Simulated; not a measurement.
Computed with DFT PBE, scalar-relativistic, plane waves, PAW. All cells share a 420 eV cutoff and Γ-centred k meshes spaced about 0.3 Å⁻¹ or finer (0.25 for metals, 2π included). No spin polarisation.

All energies are static (0 K, no zero-point motion).

Two relaxed structures of CsYZnTe₃:

A.

```
Cs Y Zn Te
1.0
     4.14917    0.00000    0.00000
     0.00000    6.40308    0.00000
     0.00000    0.00000    8.37073
Cs Y Zn Te
1 1 1 3
Direct
  0.00000 0.50000 0.50000
  0.50000 0.00000 0.00000
  0.50000 0.00000 0.50000
  0.00000 0.00000 0.72775
  0.00000 0.00000 0.27225
  0.50000 0.50000 0.00000
```

B.

```
Cs Y Zn Te
1.0
     7.94305    0.00000    0.00000
    -3.97152    6.87888    0.00000
     0.00000    0.00000    3.95032
Cs Y Zn Te
1 1 1 3
Direct
  0.00000 0.00000 0.00000
  0.33333 0.66667 0.00000
  0.66667 0.33333 0.00000
  0.98781 0.49391 0.50000
  0.50609 0.49391 0.50000
  0.50609 0.01218 0.50000
```

Question: Which would you expect to be lower, and how large is the difference?

Answer: B is lower, by 92 meV/atom. A has space group Pmmm (No. 47), 37.1 Å³/atom and no gap on its mesh; B has space group P-6m2 (No. 187), 36.0 Å³/atom and no gap. Counting Te atoms around Cs, Y and Zn (those within 1.25 times the shortest such distance or 1.15 times the sum of covalent radii), A has Cs 4, Y 6, Zn 4 and B has Cs 12, Y 6, Zn 6. The denser one is the lower, and pressure would at first widen the difference. Both come from trial cells of a structure search. A measured cell (COD), relaxed alike to Cmcm, lies 0.36 eV/atom below the lower of the two.

These runs have no spin–orbit coupling, which can matter for Te. Cells relaxed within their symmetry can be saddle points.

Time and hardware: 3 of the runs behind this (PBE cell relaxation; inputs of 6 to 12 atoms) took 2.6 to 5.8 min of wall time each, on one thread of Intel Xeon at 2.7 GHz. Launch command: `dft run input.yaml --threads 1 --pin off --max-ram 2560MiB --backend cpu --events-out ev --progress --plain --runs-dir out`. The hosts were shared, and the program was a development build.
